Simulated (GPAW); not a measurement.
# TiB2 (P6/mmm) in GPAW: notebook

Runs on TiB2. Level: PBEsol. Tasks: relaxation of cell and atoms.

All numbers are computed with GPAW 26.7.0; they aren't measurements. Logs are shortened: lines on timing, memory, paths and dates and some standing lists are left out, and cuts for length are marked. The log counts tension as positive stress, the text compression.

## (1) The structure

It takes space group P6/mmm (No. 191, hexagonal). The conventional cell has a = 3.029 Å, b = 3.029 Å, c = 3.228 Å, α = 90.00°, β = 90.00°, γ = 120.00°. Around Ti (site symmetry 6/mmm) lie 12 B at 2.38 Å. Around B (site symmetry -6m2) lie 3 B at 1.75 Å.

## (2) Relaxation of cell and atoms, PBEsol, target pressure 10 GPa, at which the enthalpy is minimised

Contents of run.py:

```python
from ase import Atoms
from ase.filters import FrechetCellFilter
from ase.io import write
from ase.optimize import BFGS
from ase.units import GPa
from gpaw import GPAW, PW, setup_paths

setup_paths.insert(0, '.')

atoms = Atoms(['Ti', 'B', 'B'],
              cell=[[3.0292, 0.0, 0.0],
                    [-1.5146, 2.6233641531, 0.0],
                    [0.0, 0.0, 3.2284]],
              scaled_positions=[[0.0, 0.0, 0.0],
                                [0.6666666667, 0.3333333333, 0.5],
                                [0.3333333333, 0.6666666667, 0.5]],
              pbc=True)

calc = GPAW(mode=PW(800),
            xc='PBEsol',
            kpts={'size': (7, 7, 6), 'gamma': True},
            occupations={'name': 'fermi-dirac', 'width': 0.05},
            nbands=20,
            convergence={'density': 1e-05, 'forces': 0.0001},
            maxiter=150,
            txt='gpaw.txt')
atoms.calc = calc
opt = BFGS(FrechetCellFilter(atoms, scalar_pressure=10 * GPa), trajectory='relax.traj', logfile='-')
done = opt.run(fmax=0.02, steps=60)
calc.write('gs.gpw')
write('result.traj', atoms)
print('Converged:', done)
print('Cell:', atoms.cell.cellpar().round(4))
print('Volume:', round(atoms.get_volume(), 4))
print(atoms.get_scaled_positions().round(5))
```

Potentials or basis: PAW data sets generated in the run's folder for this functional, pw.

On the command line:

```bash
> gpaw-setup -f PBEsol B Ti
> OMP_NUM_THREADS=1 python run.py
```

gpaw.txt:

```text
__  _  _
 | _ |_)|_||  |
 |__||  | ||/\| - 26.7.0

Input parameters:
  mode=PW(ecut=800.0),
  convergence={'density': 1e-05, 'forces': 0.0001},
  kpts=MonkhorstPack(size=(7, 7, 6), gamma=True),
  maxiter=150,
  nbands=20,
  occupations=Occupations(name='fermi-dirac', width=0.05),
  xc=XC(name='PBEsol')

Diagonalizing LCAO Hamiltonian
Converting LCAO to pw mode

         B  B

       Ti

Atoms  # Å, Bohr magnetons
|   | symbol |         x |        y |        z |    initial magnetic moments |
|---|--------|-----------|----------|----------|-----------------------------|
| 0 |     Ti |  0.000000 | 0.000000 | 0.000000 | ( 0.0000,  0.0000,  0.0000) |
| 1 |      B |  1.514600 | 0.874455 | 1.614200 | ( 0.0000,  0.0000,  0.0000) |
| 2 |      B | -0.000000 | 1.748909 | 1.614200 | ( 0.0000,  0.0000,  0.0000) |

Unit cell  # Å
| periodic |         x |        y |        z |  lengths |     angles |
|----------|-----------|----------|----------|----------|------------|
|      yes |  3.029200 | 0.000000 | 0.000000 | 3.029200 |  90.000000 |
|      yes | -1.514600 | 2.623364 | 0.000000 | 3.029200 |  90.000000 |
|      yes |  0.000000 | 0.000000 | 3.228400 | 3.228400 | 120.000000 |

Number of symmetries: 24
Symmetry operations  # r_c * U_cc + t_c -> r_c
|    | kind |            matrix            |
|----|------|------------------------------|
|  0 |  σ   |  1, 1, 0,  0,-1, 0,  0, 0, 1 |
|  1 |  C2  |  1, 1, 0,  0,-1, 0,  0, 0,-1 |
|  2 |  C6  |  1, 1, 0, -1, 0, 0,  0, 0, 1 |
|  3 |  S6  |  1, 1, 0, -1, 0, 0,  0, 0,-1 |
|  4 |  E   |  1, 0, 0,  0, 1, 0,  0, 0, 1 |
|  5 |  σ   |  1, 0, 0,  0, 1, 0,  0, 0,-1 |
|  6 |  σ   |  1, 0, 0, -1,-1, 0,  0, 0, 1 |
|  7 |  C2  |  1, 0, 0, -1,-1, 0,  0, 0,-1 |
|  8 |  σ   |  0, 1, 0,  1, 0, 0,  0, 0, 1 |
|  9 |  C2  |  0, 1, 0,  1, 0, 0,  0, 0,-1 |
| 10 |  C3  |  0, 1, 0, -1,-1, 0,  0, 0, 1 |
| 11 |  S3  |  0, 1, 0, -1,-1, 0,  0, 0,-1 |
| 12 |  C6  |  0,-1, 0,  1, 1, 0,  0, 0, 1 |
| 13 |  S6  |  0,-1, 0,  1, 1, 0,  0, 0,-1 |
| 14 |  σ   |  0,-1, 0, -1, 0, 0,  0, 0, 1 |
| 15 |  C2  |  0,-1, 0, -1, 0, 0,  0, 0,-1 |
| 16 |  σ   | -1, 0, 0,  1, 1, 0,  0, 0, 1 |
| 17 |  C2  | -1, 0, 0,  1, 1, 0,  0, 0,-1 |
| 18 |  C2  | -1, 0, 0,  0,-1, 0,  0, 0, 1 |
| 19 |  i   | -1, 0, 0,  0,-1, 0,  0, 0,-1 |
| 20 |  C3  | -1,-1, 0,  1, 0, 0,  0, 0, 1 |
| 21 |  S3  | -1,-1, 0,  1, 0, 0,  0, 0,-1 |
[... 195 lines left out ...]
Stress tensor  # eV/Ang^3
|        x |        y |        z |
|----------|----------|----------|
| 0.022220 | 0.000000 | 0.000000 |
| 0.000000 | 0.022220 | 0.000000 |
| 0.000000 | 0.000000 | 0.042582 |

Forces  # eV/Ang
|        x |        y |       z |
|----------|----------|---------|
|  0.00000 |  0.00000 | 0.00000 |  # Ti   0
|  0.00000 |  0.00000 | 0.00000 |  # B    1
| -0.00000 | -0.00000 | 0.00000 |  # B    2

Interpolating wave functions to new cell

         B  B

       Ti

Atoms  # Å, Bohr magnetons
|   | symbol |         x |        y |        z |    initial magnetic moments |
|---|--------|-----------|----------|----------|-----------------------------|
| 0 |     Ti |  0.000000 | 0.000000 | 0.000000 | ( 0.0000,  0.0000,  0.0000) |
| 1 |      B |  1.509389 | 0.871446 | 1.607313 | ( 0.0000,  0.0000,  0.0000) |
| 2 |      B | -0.000000 | 1.742892 | 1.607313 | ( 0.0000,  0.0000,  0.0000) |

Unit cell  # Å
| periodic |         x |        y |        z |  lengths |     angles |
|----------|-----------|----------|----------|----------|------------|
|      yes |  3.018778 | 0.000000 | 0.000000 | 3.018778 |  90.000000 |
|      yes | -1.509389 | 2.614338 | 0.000000 | 3.018778 |  90.000000 |
|      yes |  0.000000 | 0.000000 | 3.214626 | 3.214626 | 120.000000 |

Number of symmetries: 24
Symmetry operations  # r_c * U_cc + t_c -> r_c
|    | kind |            matrix            |
|----|------|------------------------------|
|  0 |  σ   |  1, 1, 0,  0,-1, 0,  0, 0, 1 |
|  1 |  C2  |  1, 1, 0,  0,-1, 0,  0, 0,-1 |
|  2 |  C6  |  1, 1, 0, -1, 0, 0,  0, 0, 1 |
|  3 |  S6  |  1, 1, 0, -1, 0, 0,  0, 0,-1 |
|  4 |  E   |  1, 0, 0,  0, 1, 0,  0, 0, 1 |
|  5 |  σ   |  1, 0, 0,  0, 1, 0,  0, 0,-1 |
|  6 |  σ   |  1, 0, 0, -1,-1, 0,  0, 0, 1 |
|  7 |  C2  |  1, 0, 0, -1,-1, 0,  0, 0,-1 |
|  8 |  σ   |  0, 1, 0,  1, 0, 0,  0, 0, 1 |
|  9 |  C2  |  0, 1, 0,  1, 0, 0,  0, 0,-1 |
| 10 |  C3  |  0, 1, 0, -1,-1, 0,  0, 0, 1 |
| 11 |  S3  |  0, 1, 0, -1,-1, 0,  0, 0,-1 |
| 12 |  C6  |  0,-1, 0,  1, 1, 0,  0, 0, 1 |
| 13 |  S6  |  0,-1, 0,  1, 1, 0,  0, 0,-1 |
| 14 |  σ   |  0,-1, 0, -1, 0, 0,  0, 0, 1 |
| 15 |  C2  |  0,-1, 0, -1, 0, 0,  0, 0,-1 |
| 16 |  σ   | -1, 0, 0,  1, 1, 0,  0, 0, 1 |
| 17 |  C2  | -1, 0, 0,  1, 1, 0,  0, 0,-1 |
| 18 |  C2  | -1, 0, 0,  0,-1, 0,  0, 0, 1 |
| 19 |  i   | -1, 0, 0,  0,-1, 0,  0, 0,-1 |
| 20 |  C3  | -1,-1, 0,  1, 0, 0,  0, 0, 1 |
| 21 |  S3  | -1,-1, 0,  1, 0, 0,  0, 0,-1 |
[... 209 lines left out ...]
        B
           B

       Ti

Atoms  # Å, Bohr magnetons
|   | symbol |         x |        y |        z |    initial magnetic moments |
|---|--------|-----------|----------|----------|-----------------------------|
| 0 |     Ti |  0.000000 | 0.000000 | 0.000000 | ( 0.0000,  0.0000,  0.0000) |
| 1 |      B |  1.489115 | 0.859741 | 1.578484 | ( 0.0000,  0.0000,  0.0000) |
| 2 |      B | -0.000000 | 1.719482 | 1.578484 | ( 0.0000,  0.0000,  0.0000) |

Unit cell  # Å
| periodic |         x |         y |        z |  lengths |     angles |
|----------|-----------|-----------|----------|----------|------------|
|      yes |  2.978230 |  0.000000 | 0.000000 | 2.978230 |  90.000000 |
|      yes | -1.489115 |  2.579223 | 0.000000 | 2.978230 |  90.000000 |
|      yes | -0.000000 | -0.000000 | 3.156969 | 3.156969 | 120.000000 |

Number of symmetries: 24
Symmetry operations  # r_c * U_cc + t_c -> r_c
|    | kind |            matrix            |
|----|------|------------------------------|
|  0 |  σ   |  1, 1, 0,  0,-1, 0,  0, 0, 1 |
|  1 |  C2  |  1, 1, 0,  0,-1, 0,  0, 0,-1 |
|  2 |  C6  |  1, 1, 0, -1, 0, 0,  0, 0, 1 |
|  3 |  S6  |  1, 1, 0, -1, 0, 0,  0, 0,-1 |
|  4 |  E   |  1, 0, 0,  0, 1, 0,  0, 0, 1 |
|  5 |  σ   |  1, 0, 0,  0, 1, 0,  0, 0,-1 |
|  6 |  σ   |  1, 0, 0, -1,-1, 0,  0, 0, 1 |
|  7 |  C2  |  1, 0, 0, -1,-1, 0,  0, 0,-1 |
|  8 |  σ   |  0, 1, 0,  1, 0, 0,  0, 0, 1 |
|  9 |  C2  |  0, 1, 0,  1, 0, 0,  0, 0,-1 |
| 10 |  C3  |  0, 1, 0, -1,-1, 0,  0, 0, 1 |
| 11 |  S3  |  0, 1, 0, -1,-1, 0,  0, 0,-1 |
| 12 |  C6  |  0,-1, 0,  1, 1, 0,  0, 0, 1 |
| 13 |  S6  |  0,-1, 0,  1, 1, 0,  0, 0,-1 |
| 14 |  σ   |  0,-1, 0, -1, 0, 0,  0, 0, 1 |
| 15 |  C2  |  0,-1, 0, -1, 0, 0,  0, 0,-1 |
| 16 |  σ   | -1, 0, 0,  1, 1, 0,  0, 0, 1 |
| 17 |  C2  | -1, 0, 0,  1, 1, 0,  0, 0,-1 |
| 18 |  C2  | -1, 0, 0,  0,-1, 0,  0, 0, 1 |
| 19 |  i   | -1, 0, 0,  0,-1, 0,  0, 0,-1 |
| 20 |  C3  | -1,-1, 0,  1, 0, 0,  0, 0, 1 |
| 21 |  S3  | -1,-1, 0,  1, 0, 0,  0, 0,-1 |
[... 191 lines left out ...]
No gap
No difference between direct/indirect transitions

Stress tensor  # eV/Ang^3
|         x |         y |         z |
|-----------|-----------|-----------|
| -0.076984 |  0.000000 |  0.000000 |
|  0.000000 | -0.076984 |  0.000000 |
|  0.000000 |  0.000000 | -0.049510 |

Forces  # eV/Ang
|        x |       y |       z |
|----------|---------|---------|
| -0.00000 | 0.00000 | 0.00000 |  # Ti   0
|  0.00000 | 0.00000 | 0.00000 |  # B    1
| -0.00000 | 0.00000 | 0.00000 |  # B    2

Interpolating wave functions to new cell

        B
           B

       Ti

Atoms  # Å, Bohr magnetons
|   | symbol |         x |        y |        z |    initial magnetic moments |
|---|--------|-----------|----------|----------|-----------------------------|
| 0 |     Ti | -0.000000 | 0.000000 | 0.000000 | ( 0.0000,  0.0000,  0.0000) |
| 1 |      B |  1.490499 | 0.860540 | 1.578574 | ( 0.0000,  0.0000,  0.0000) |
| 2 |      B | -0.000000 | 1.721080 | 1.578574 | ( 0.0000,  0.0000,  0.0000) |

Unit cell  # Å
| periodic |         x |         y |         z |  lengths |     angles |
|----------|-----------|-----------|-----------|----------|------------|
|      yes |  2.980998 |  0.000000 | -0.000000 | 2.980998 |  90.000000 |
|      yes | -1.490499 |  2.581620 |  0.000000 | 2.980998 |  90.000000 |
|      yes | -0.000000 | -0.000000 |  3.157148 | 3.157148 | 120.000000 |
[... 469 lines left out ...]
No gap
No difference between direct/indirect transitions

Stress tensor  # eV/Ang^3
|         x |         y |         z |
|-----------|-----------|-----------|
| -0.062824 | -0.000000 |  0.000000 |
|  0.000000 | -0.062824 |  0.000000 |
|  0.000000 |  0.000000 | -0.050507 |

Forces  # eV/Ang
|       x |        y |       z |
|---------|----------|---------|
| 0.00000 | -0.00000 | 0.00000 |  # Ti   0
| 0.00000 |  0.00000 | 0.00000 |  # B    1
| 0.00000 |  0.00000 | 0.00000 |  # B    2

Interpolating wave functions to new cell

        B
           B

       Ti

Atoms  # Å, Bohr magnetons
|   | symbol |         x |        y |        z |    initial magnetic moments |
|---|--------|-----------|----------|----------|-----------------------------|
| 0 |     Ti | -0.000000 | 0.000000 | 0.000000 | ( 0.0000,  0.0000,  0.0000) |
| 1 |      B |  1.494891 | 0.863076 | 1.571778 | ( 0.0000,  0.0000,  0.0000) |
| 2 |      B | -0.000000 | 1.726151 | 1.571778 | ( 0.0000,  0.0000,  0.0000) |

Unit cell  # Å
| periodic |         x |        y |         z |  lengths |     angles |
|----------|-----------|----------|-----------|----------|------------|
|      yes |  2.989781 | 0.000000 | -0.000000 | 2.989781 |  90.000000 |
|      yes | -1.494891 | 2.589227 |  0.000000 | 2.989781 |  90.000000 |
|      yes | -0.000000 | 0.000000 |  3.143556 | 3.143556 | 120.000000 |

Number of symmetries: 24
Symmetry operations  # r_c * U_cc + t_c -> r_c
|    | kind |            matrix            |
|----|------|------------------------------|
|  0 |  σ   |  1, 1, 0,  0,-1, 0,  0, 0, 1 |
|  1 |  C2  |  1, 1, 0,  0,-1, 0,  0, 0,-1 |
|  2 |  C6  |  1, 1, 0, -1, 0, 0,  0, 0, 1 |
|  3 |  S6  |  1, 1, 0, -1, 0, 0,  0, 0,-1 |
|  4 |  E   |  1, 0, 0,  0, 1, 0,  0, 0, 1 |
|  5 |  σ   |  1, 0, 0,  0, 1, 0,  0, 0,-1 |
|  6 |  σ   |  1, 0, 0, -1,-1, 0,  0, 0, 1 |
|  7 |  C2  |  1, 0, 0, -1,-1, 0,  0, 0,-1 |
|  8 |  σ   |  0, 1, 0,  1, 0, 0,  0, 0, 1 |
|  9 |  C2  |  0, 1, 0,  1, 0, 0,  0, 0,-1 |
| 10 |  C3  |  0, 1, 0, -1,-1, 0,  0, 0, 1 |
| 11 |  S3  |  0, 1, 0, -1,-1, 0,  0, 0,-1 |
| 12 |  C6  |  0,-1, 0,  1, 1, 0,  0, 0, 1 |
| 13 |  S6  |  0,-1, 0,  1, 1, 0,  0, 0,-1 |
| 14 |  σ   |  0,-1, 0, -1, 0, 0,  0, 0, 1 |
| 15 |  C2  |  0,-1, 0, -1, 0, 0,  0, 0,-1 |
| 16 |  σ   | -1, 0, 0,  1, 1, 0,  0, 0, 1 |
| 17 |  C2  | -1, 0, 0,  1, 1, 0,  0, 0,-1 |
| 18 |  C2  | -1, 0, 0,  0,-1, 0,  0, 0, 1 |
| 19 |  i   | -1, 0, 0,  0,-1, 0,  0, 0,-1 |
| 20 |  C3  | -1,-1, 0,  1, 0, 0,  0, 0, 1 |
| 21 |  S3  | -1,-1, 0,  1, 0, 0,  0, 0,-1 |
[... 445 lines left out ...]
Stress tensor  # eV/Ang^3
|         x |         y |         z |
|-----------|-----------|-----------|
| -0.061451 |  0.000000 |  0.000000 |
|  0.000000 | -0.061451 |  0.000000 |
|  0.000000 |  0.000000 | -0.061720 |

Forces  # eV/Ang
|        x |        y |       z |
|----------|----------|---------|
|  0.00000 |  0.00000 | 0.00000 |  # Ti   0
| -0.00000 |  0.00000 | 0.00000 |  # B    1
|  0.00000 | -0.00000 | 0.00000 |  # B    2

# Writing to gs.gpw (mode='')
```

It took 78 s on 1 thread of Arm Neoverse V2, shared host; peak memory 0.24 GiB.

Results:

* Free energy: -24.7204 eV
* Relaxed volume: 8.10 Å³/atom
* Relaxed cell: a = 2.990 Å, b = 2.990 Å, c = 3.140 Å, α = 90.00°, β = 90.00°, γ = 120.00°
* Space group after relaxing (to 0.05 Å): P6/mmm (No. 191)
* Energy change on relaxing (the enthalpy is what falls): +6.9 meV/atom
* Ionic steps: 7
* Pressure after relaxing: 9.9 GPa
* Band gap on the k mesh: none (metal or under the smearing width)

Step by step:
```csv
step,energy change (eV),largest force (eV/Å),pressure (GPa),volume (Å³)
1,0.0000,0.0000,-4.65,25.66
2,-0.0052,0.0000,-1.82,25.37
3,0.0264,0.0000,10.87,24.25
4,0.0229,0.0000,10.24,24.30
5,0.0182,0.0000,9.41,24.35
6,0.0187,0.0000,9.49,24.33
7,0.0208,0.0000,9.86,24.30
```

Final structure:
```
Ti B
1.0
     2.98964    0.00000    0.00000
    -1.49482    2.58911    0.00000
     0.00000    0.00000    3.13956
Ti B
1 2
Direct
  0.00000 0.00000 0.00000
  0.66667 0.33333 0.50000
  0.33333 0.66667 0.50000
```

Levels at points of the mesh, in eV from the Fermi level:
```
           k point  band 5  band 6  band 7  band 8  band 9  band 10  band 11  band 12  band 13  band 14
(0.00, 0.00, 0.00)  -13.64   -2.71   -2.71   -2.14   -2.05     2.19     2.19     4.15     4.15     5.99
(0.00, 0.00, 0.50)  -11.47   -7.72   -0.48   -0.48   -0.18    -0.18     0.57     0.57     2.07     6.72
```

Caveat: the real-space grid changes only in steps as the cell moves.

(Part 1 of 2 ends here.)
